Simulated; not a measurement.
Crystal: Sn2Pt.

```
Pt Sn
1.0
     0.00000    3.21250    3.21250
     3.21250    0.00000    3.21250
     3.21250    3.21250    0.00000
Pt Sn
1 2
Direct
  0.00000 0.00000 0.00000
  0.75000 0.75000 0.75000
  0.25000 0.25000 0.25000
```

Base run:

```yaml
Program: an electronic-structure code
Functional: PBEsol
Potentials_or_basis: all-electron LAPW, scalar-relativistic
Cutoff: 245 eV
Density_cutoff: 981 eV
Basis_error_allowed: 0.002 eV/atom
k_mesh: 7 × 7 × 7
Occupations: fermi-dirac, width 0.05 eV
Spin: no spin polarisation
```

Its results: pressure 1.7 GPa.

**Question.** After a change of settings the same cell gave: pressure 9.2 GPa. Which change was it?
A. potentials or basis from all-electron LAPW, scalar-relativistic to all-electron PAW datasets made for the crystal
B. potentials or basis from all-electron LAPW, scalar-relativistic to all-electron LAPW, inner shells corrected to Dirac's equation
C. potentials or basis from all-electron LAPW, scalar-relativistic to all-electron LAPW, non-relativistic
D. functional from PBEsol to LDA

**Answer.** C.

Caveats: relativity is left out, which matters for the heavier elements (some runs).

Not every run made on this cell is shown here.

Wall-clock times with 3 atoms in the input: LDA band structure, 15 s on 2 threads of Arm Neoverse V1; PBEsol band structure (4 runs), 11 to 18 s each on 2 threads of Arm Neoverse V2. The times give a sense of scale, and aren't a controlled comparison. The hosts were shared, and the program was a development build.
